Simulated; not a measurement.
## Relaxation of B4P4O17

The calculation used DFT PBE, scalar-relativistic, plane waves, PAW. Run with 420 eV cutoff, 2×2×2 k-mesh, shifted by half a step, Gaussian smearing of 0.02 eV, no spin polarisation.

What was changed: O interstitial, charge +0, atoms relaxed.

In a supercell of 25 atoms the defect feels its periodic images.

Spin polarisation was left out.

Command:

```bash
dft run input.yaml --threads 4 --pin off --max-ram 8192MiB --backend cpu --events-out ev --progress --plain --runs-dir out
```

Input:

```yaml
crystal:
  lattice:
    - [4.4355354794, -4.4355354794, 0.0]
    - [-4.4355354794, -4.4355354794, 0.0]
    - [0.0, 0.0, -6.7077189867]
  atoms:
    - { symbol: B, position: [0.25, 0.25, 0.25] }
    - { symbol: B, position: [0.75, 0.25, 0.75] }
    - { symbol: B, position: [0.75, 0.75, 0.25] }
    - { symbol: B, position: [0.25, 0.75, 0.75] }
    - { symbol: P, position: [0.5, 0.0, 0.5] }
    - { symbol: P, position: [0.0, 0.0, 1.0] }
    - { symbol: P, position: [0.0, 0.5, 0.5] }
    - { symbol: P, position: [0.5, 0.5, 0.0] }
    - { symbol: O, position: [0.0631347587, 0.304278306, 0.3730519587] }
    - { symbol: O, position: [0.5631347587, 0.304278306, 0.8730519587] }
    - { symbol: O, position: [0.5631347587, 0.804278306, 0.3730519587] }
    - { symbol: O, position: [0.0631347587, 0.804278306, 0.8730519587] }
    - { symbol: O, position: [0.695721694, 0.0631347587, 0.6269480413] }
    - { symbol: O, position: [0.195721694, 0.0631347587, 0.1269480413] }
    - { symbol: O, position: [0.195721694, 0.5631347587, 0.6269480413] }
    - { symbol: O, position: [0.695721694, 0.5631347587, 0.1269480413] }
    - { symbol: O, position: [0.9368652413, 0.195721694, 0.8730519587] }
    - { symbol: O, position: [0.4368652413, 0.195721694, 0.3730519587] }
    - { symbol: O, position: [0.4368652413, 0.695721694, 0.8730519587] }
    - { symbol: O, position: [0.9368652413, 0.695721694, 0.3730519587] }
    - { symbol: O, position: [0.304278306, 0.4368652413, 0.1269480413] }
    - { symbol: O, position: [0.804278306, 0.4368652413, 0.6269480413] }
    - { symbol: O, position: [0.804278306, 0.9368652413, 0.1269480413] }
    - { symbol: O, position: [0.304278306, 0.9368652413, 0.6269480413] }
    - { symbol: O, position: [-0.0077831659, -0.0194585571, 0.4930483507] }
basis:
  ecutwfc: 420
  xc_grid: 2
kpoints:
  mp_grid: { grid: [2, 2, 2], shift: [0.5, 0.5, 0.5] }
hamiltonian:
  xc: pbe
scf:
  occupations: { method: gaussian, width: 0.02 }
output:
  forces: true
  stress: false
  eigenvalues: true
  write_density: true
  write_potential: true
  elf: true
  volumetric_format: npy
relax:
  adjacent_minimum: "off"
  f_tol: 0.02
  max_steps: 60
```

F is the free energy.

At step 20 the energy rises: a step can overshoot before the optimiser corrects it.

Steps (first and last ten):

| step | F − F(1) (eV) | largest force component (eV/Å) |
| --- | --- | --- |
| 1 | 0.0000 | 1.135 |
| 2 | -0.1751 | 1.022 |
| 3 | -0.6313 | 2.174 |
| 4 | -1.0016 | 2.622 |
| 5 | -1.2752 | 1.850 |
| 6 | -1.4619 | 1.185 |
| 7 | -1.4129 | 2.121 |
| 8 | -1.6741 | 0.303 |
| 9 | -1.7174 | 0.449 |
| 10 | -1.7293 | 0.171 |
| 19 | -2.6034 | 1.002 |
| 20 | -2.2604 | 3.453 |
| 21 | -2.7429 | 0.680 |
| 22 | -2.7892 | 0.273 |
| 23 | -2.7970 | 0.476 |
| 24 | -2.8225 | 0.087 |
| 25 | -2.8275 | 0.058 |
| 26 | -2.8295 | 0.041 |
| 27 | -2.8100 | 0.401 |
| 28 | -2.8301 | 0.017 |

Relaxed structure:

```yaml
crystal:
  lattice:
    - [4.43554, -4.43554, 0.00000]
    - [-4.43554, -4.43554, 0.00000]
    - [0.00000, 0.00000, -6.70772]
  atoms:
    - { symbol: B, position: [0.24245, 0.24070, 0.26036] }
    - { symbol: B, position: [0.74249, 0.28457, 0.75040] }
    - { symbol: B, position: [0.74324, 0.75492, 0.21732] }
    - { symbol: B, position: [0.25581, 0.77265, 0.77735] }
    - { symbol: P, position: [0.52375, 0.00133, 0.50141] }
    - { symbol: P, position: [0.96845, 0.02241, 0.99720] }
    - { symbol: P, position: [0.03867, 0.50582, 0.54333] }
    - { symbol: P, position: [0.47331, 0.50529, 0.00617] }
    - { symbol: O, position: [0.09002, 0.31059, 0.41669] }
    - { symbol: O, position: [0.54052, 0.33726, 0.84941] }
    - { symbol: O, position: [0.61602, 0.80444, 0.39414] }
    - { symbol: O, position: [0.05102, 0.85242, 0.85051] }
    - { symbol: O, position: [0.70921, 0.09929, 0.62134] }
    - { symbol: O, position: [0.14420, 0.06424, 0.15278] }
    - { symbol: O, position: [0.21488, 0.55586, 0.69466] }
    - { symbol: O, position: [0.66564, 0.55249, 0.13700] }
    - { symbol: O, position: [0.91621, 0.23467, 0.89040] }
    - { symbol: O, position: [0.44249, 0.17125, 0.35309] }
    - { symbol: O, position: [0.41197, 0.72980, 0.92858] }
    - { symbol: O, position: [0.96413, 0.68523, 0.23849] }
    - { symbol: O, position: [0.28433, 0.41755, 0.12558] }
    - { symbol: O, position: [0.81538, 0.47235, 0.63413] }
    - { symbol: O, position: [0.75234, 0.94309, 0.08383] }
    - { symbol: O, position: [0.33894, 0.93199, 0.63627] }
    - { symbol: O, position: [0.04675, 0.73031, 0.43258] }
```

The run converged. It took 44 s on 4 threads of AMD EPYC 9R45 96-Core Processor (Zen 5), with other jobs on the host, peak memory 0.79 GiB.